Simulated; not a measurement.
Input and command of a calculation (plane waves; scalar-relativistic PAW potentials unless the input names others):

```yaml
crystal:
  lattice:
    - [2.5115635512, 0.0, 0.0]
    - [-1.2557817756, 2.1750778385, 0.0]
    - [0.0, 0.0, 8.3607135973]
  atoms:
    - { symbol: C, position: [0.3333333333, 0.6666666667, 0.0313659012] }
    - { symbol: C, position: [0.3333333333, 0.6666666667, 0.5313659012] }
    - { symbol: C, position: [0.6666666667, 0.3333333333, 0.2903364274] }
    - { symbol: C, position: [0.6666666667, 0.3333333333, 0.772395375] }
    - { symbol: C, position: [0.3333333333, 0.6666666667, 0.226941267] }
    - { symbol: C, position: [0.3333333333, 0.6666666667, 0.7103269306] }
    - { symbol: C, position: [0.6666666667, 0.3333333333, 0.4720195524] }
    - { symbol: C, position: [0.6666666667, 0.3333333333, 0.9652486452] }
basis:
  ecutwfc: 420
kpoints:
  mp_grid: { grid: [12, 12, 4] }
hamiltonian:
  xc: pbe
scf:
  occupations: { method: gaussian, width: 0.05 }
  max_iter: 60
output:
  forces: true
  eigenvalues: true
  stress: true
total_charge: 6
```

```bash
dft run input.yaml --threads 2 --pin off --max-ram 5120MiB --backend cpu --events-out ev --progress --plain --runs-dir out
```

Abridged log:
```
Basis set: ecut = 420 eV, 885 PW (Γ), exchange–correlation on 36×36×120 points (8 copies of the dense FFT grid, shifted against one another)
Bands: 21, of which v1, the nominal top of the filled ones, is band 13 counted from 1 (12 counted from 0)
Symmetry: 6 space group operations
k-points: 69 of 576 (time reversal used)
SCF iter   1: F=—  HF=-2070.451411 eV  |F-HF|=—  |Δ(HF+E_count)|=         —  Δρ=1.38e-1  dr2=7.61e1  ethr=1.77e-3  ⟨swp⟩=6.0  Hψ=7452  notcnv=0  defer=42
SCF iter   2: F=—  HF=-2070.108266 eV  |F-HF|=—  |Δ(HF+E_count)|=   3.43e-1  Δρ=1.29e-1  dr2=6.81e1  ethr=1.77e-3  ⟨swp⟩=2.0  Hψ=2352  notcnv=0  defer=217
SCF iter   3: F=—  HF=-2066.665882 eV  |F-HF|=—  |Δ(HF+E_count)|=    3.44e0  Δρ=3.90e-2  dr2=1.71e0  ethr=1.77e-3  ⟨swp⟩=3.7  Hψ=4021  notcnv=0  defer=204
SCF iter   4: F=—  HF=-2066.615478 eV  |F-HF|=—  |Δ(HF+E_count)|=   5.04e-2  Δρ=1.65e-2  dr2=1.42e-1  ethr=1.77e-3  ⟨swp⟩=3.1  Hψ=2972  notcnv=0  defer=188
SCF iter   5: F=—  HF=-2066.627978 eV  |F-HF|=—  |Δ(HF+E_count)|=   1.25e-2  Δρ=4.61e-3  dr2=5.10e-2  ethr=5.45e-4  ⟨swp⟩=2.8  Hψ=2113  notcnv=0  defer=188
SCF iter   6: F=—  HF=-2066.627418 eV  |F-HF|=—  |Δ(HF+E_count)|=   5.60e-4  Δρ=1.53e-3  dr2=4.51e-3  ethr=1.96e-4  ⟨swp⟩=1.0  Hψ=1282  notcnv=0  defer=187
SCF iter   7: F=—  HF=-2066.627408 eV  |F-HF|=—  |Δ(HF+E_count)|=   9.86e-6  Δρ=5.04e-4  dr2=4.13e-4  ethr=1.74e-5  ⟨swp⟩=1.0  Hψ=1264  notcnv=0  defer=187
SCF iter   8: F=—  HF=-2066.627398 eV  |F-HF|=—  |Δ(HF+E_count)|=   9.32e-6  Δρ=9.05e-5  dr2=5.59e-6  ethr=1.59e-6  ⟨swp⟩=1.9  Hψ=1459  notcnv=0  defer=187
SCF iter   9: F=—  HF=-2066.627408 eV  |F-HF|=—  |Δ(HF+E_count)|=   9.46e-6  Δρ=3.40e-5  dr2=1.43e-6  ethr=2.15e-8  ⟨swp⟩=2.6  Hψ=2279  notcnv=0  defer=187
SCF iter  10: F=-2066.627408 eV  HF=-2066.627408 eV  |F-HF|=1.21e-8  |Δ(HF+E_count)|=  4.50e-11  Δρ=6.80e-6  dr2=2.15e-8  ethr=3.85e-10  ⟨swp⟩=11.5  Hψ=8235  notcnv=0
SCF 1 converged in 10 iterations: F = -2066.627408 eV  dr2 = 2.15e-8
SCF converged after 10 iterations
Free energy (F): -2066.627408 eV
Harris-Foulkes:  -2066.627408 eV  (|F-HF|=1.21e-8)
Internal energy: -2066.621223 eV  (E = F + TS)
E sigma→0 (E₀):  -2066.624316 eV
Entropy (-TS):   -0.006185 eV (-0.773 meV/atom)
Fermi energy:    8.709334 eV
--- Forces (eV/Å), atoms counted from 1 ---
  atom   1  C      0.00000000     0.00000000     0.46465971
  atom   2  C      0.00000000     0.00000000     0.01508203
  atom   3  C      0.00000000     0.00000000    -0.83866439
  atom   4  C      0.00000000     0.00000000     1.54676904
  atom   5  C      0.00000000     0.00000000    -1.39499967
  atom   6  C      0.00000000     0.00000000     0.99985215
  atom   7  C      0.00000000     0.00000000    -0.65391266
  atom   8  C      0.00000000     0.00000000    -0.13875246
--- Stress (GPa, compression-positive) ---
      127.345418       0.000000       0.000000
        0.000000     127.345418       0.000000
        0.000000       0.000000     122.152447
  P = ⅓ Tr σ = 125.6144 GPa (1256.144 kbar)
```

Task: What should be changed?

Result: The fault is a net charge on a solid that should be neutral, 6 electrons a cell too few, offset by a uniform background, so that energy and pressure hang on that convention (total_charge: not typed → 6, the first being the value of the sound run). Setting it back cures it. The run converged all the same, with a total energy on another zero, pressure 125.61 GPa (with the neutralising background of the charged cell), largest force 1.547 eV/Å, no gap on the mesh, so convergence alone doesn't show that an input is right. A reference run from the same start on usual settings converged with pressure 1.62 GPa, largest force 1.807 eV/Å, gap on the mesh 3.34 eV.

Time: 4.6 s on 2 threads of Intel(R) Xeon(R) Platinum 8259CL CPU @ 2.50GHz (Skylake/Cascade Lake), with other jobs on the host, peak memory 0.41 GiB.